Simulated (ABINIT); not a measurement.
# FeSi2 (Linzhiite): band structure with PBEsol

The system is FeSi2 (Linzhiite).

```
CELL_PARAMETERS angstrom
2.68400 0.00000 0.00000
0.00000 2.68400 0.00000
0.00000 0.00000 5.12800
ATOMIC_POSITIONS crystal
Fe 0.00000 0.00000 0.00000
Si 0.50000 0.50000 0.73000
Si 0.50000 0.50000 0.27000
```

- Program: ABINIT 10.8.3 (patched build)
- Task: band structure
- Functional: PBEsol
- Potentials or basis: JTH PAW PBE v2.0
- Cutoff: 707 eV
- k mesh: 10 × 10 × 5
- Occupations: fermi-dirac, width 0.05 eV
- Spin: collinear spin, ferromagnetic start
- Starting moments: [3.0, 0.0, 0.0] μB
- Fine-grid cutoff: 1306.15 eV

```json
{
  "Pressure": "-1.8 GPa",
  "Largest force": "0.236 eV/Å",
  "Band gap on the k mesh": "none (metal or under the smearing width)",
  "Net moment": "0.00 μB per cell",
  "Valence electrons inside the program's atomic spheres": "Fe 14.78; Si 1.54"
}
```

Forces on the atoms (eV/Å):
```
Fe   0.000  0.000  0.000
Si   0.000  0.000 -0.236
Si   0.000  0.000  0.236
```

Stress tensor (GPa, compression positive):
```
-1.20  0.00  0.00
 0.00 -1.20  0.00
 0.00  0.00 -3.07
```

Levels at the corners of the path, in eV from the Fermi level:
Spin up:
```
point  band 9  band 10  band 11  band 12  band 13  band 14  band 15  band 16
    Γ   -1.65    -1.52    -1.52    -0.64     4.52     4.52     6.41     7.30
    X   -3.87    -3.19    -2.10    -1.10     0.11     1.44     2.32     8.10
    M   -4.49    -3.21    -2.25     0.16     0.40     2.62     3.01     3.01
    Γ   -1.65    -1.52    -1.52    -0.64     4.52     4.52     6.41     7.30
    Z   -2.39    -1.57    -1.57    -0.64     2.46     5.63     5.63     6.51
    R   -3.16    -2.46    -2.09    -1.11     0.59     2.29     4.90     4.94
    A   -3.38    -3.38    -1.80     0.16     0.43     0.43     1.18     2.83
    Z   -2.39    -1.57    -1.57    -0.64     2.46     5.63     5.63     6.51
```
Spin down:
| point | band 10 | band 11 | band 12 | band 13 | band 14 | band 15 |
| --- | --- | --- | --- | --- | --- | --- |
| Γ | -1.52 | -1.52 | -0.64 | 4.52 | 4.52 | 6.41 |
| X | -3.19 | -2.10 | -1.10 | 0.11 | 1.44 | 2.32 |
| M | -3.21 | -2.25 | 0.16 | 0.40 | 2.62 | 3.01 |
| Γ | -1.52 | -1.52 | -0.64 | 4.52 | 4.52 | 6.41 |
| Z | -1.57 | -1.57 | -0.64 | 2.46 | 5.63 | 5.63 |
| R | -2.46 | -2.09 | -1.11 | 0.59 | 2.29 | 4.90 |
| A | -3.38 | -1.80 | 0.16 | 0.43 | 0.43 | 1.18 |
| Z | -1.57 | -1.57 | -0.64 | 2.46 | 5.63 | 5.63 |

Wall time 7.1 min on 1 thread of Intel(R) Xeon(R) 6975P-C (Granite Rapids) (shared host), peak memory 0.22 GiB.

Caveat: the starting moments collapsed, and a magnetic state may lie lower; the PAW data sets were made with another functional, which shifts forces and pressure a little.
